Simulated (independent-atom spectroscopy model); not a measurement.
## La₂PdO₄: X-ray fluorescence

Material: La₂PdO₄, density 7.174 g/cm³ (from a cell in the Crystallography Open Database). Calculated with the Sherman equation for a thick sample under monochromatic light: primary fluorescence only, ideal detector. Only a fixed set of main lines is modelled (Kα, Kβ; from Sc Lℓ, Lη, Lα, Lβ1-4,6,15, Lγ1-3; from Gd Mα and Mβ, which are rough), and Siegbahn partners within 80 eV are merged at their weighted mean. Lines under 1 keV or 0.3 % are left out.

Conditions: 30 keV photons, incidence 60°, take-off 40° from the surface.

| energy (keV) | assignment | relative intensity | depth (μm) |
| --- | --- | --- | --- |
| 4.649 | La Lα1,2 | 0.50 | 2.2 |
| 5.042 | La Lβ1 | 0.37 | 2.7 |
| 21.020 | Pd Kα2 | 52.2 | 28 |
| 21.177 | Pd Kα1 | 100.0 | 29 |
| 23.809 | Pd Kβ1,3 | 32.7 | 35 |
| 24.299 | Pd Kβ2 | 5.7 | 36 |

The depth is the 1/e sampling depth of each line in this geometry.

Q: How do the shares of the listed intensity compare with the atomic fractions?

A: Pd: 99.5 % of the intensity, 14.3 % of the atoms; La: 0.5 % of the intensity, 28.6 % of the atoms. Excitation, fluorescence yield and absorption in the matrix differ from line to line. No peak is listed for O (not excited, outside the range or under the cut).
